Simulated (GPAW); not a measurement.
# Ta2O5 in GPAW: the effect of functional

Crystal: Ta2O5.

```
CELL_PARAMETERS angstrom
3.40078 0.00000 0.00000
-0.00806 3.86025 0.00000
-0.69986 -0.10829 8.18171
ATOMIC_POSITIONS crystal
Ta 0.51129 0.99623 0.53826
Ta 0.90726 0.00856 0.98015
O 0.58029 0.00034 0.77399
O 0.98289 0.98619 0.43012
O 0.47247 0.00858 0.10143
O 0.49368 0.49348 0.54791
O 0.99212 0.50661 0.95813
```

The cell comes from a database or a generator and needn't be the stable form of this composition.

Alike in all runs:

- Program: GPAW 26.7.0
- Task: dielectric tensor
- Cutoff: 650 eV
- Basis: pw
- k mesh: 5 × 4 × 2
- Occupations: fermi-dirac, width 0.001 eV
- Spin: no spin polarisation

Q: One run gave: gap on the mesh 2.44 eV; dielectric constant 4.15 mean. Which functional did it use?
A. AM05
B. PBEsol
C. LDA

A: C.

| functional | potentials or basis | gap on the mesh (eV) | dielectric constant (mean) |
| --- | --- | --- | --- |
| LDA | the program's PAW data sets (release 1.2.1) made for this functional | 2.44 | 4.15 |
| AM05 | PAW data sets generated in the run's folder for this functional | 2.49 | 4.06 |
| PBEsol | PAW data sets generated in the run's folder for this functional | 2.49 | 4.09 |

Caveats: all runs use coarse meshes; the long-wavelength limit can be off by several per cent where d states take part; spin-orbit coupling is left out, which moves the levels of the heavy elements; an odd mesh through Γ misses points on the zone boundary, where band edges often lie.

Runs at the PBE level aren't shown here.

Run times: 3 timed runs behind this (inputs of 7 atoms) took 4.2 to 4.3 min of wall time each, on one thread of Arm Neoverse V1. The hosts were shared with other jobs, which can slow a run.
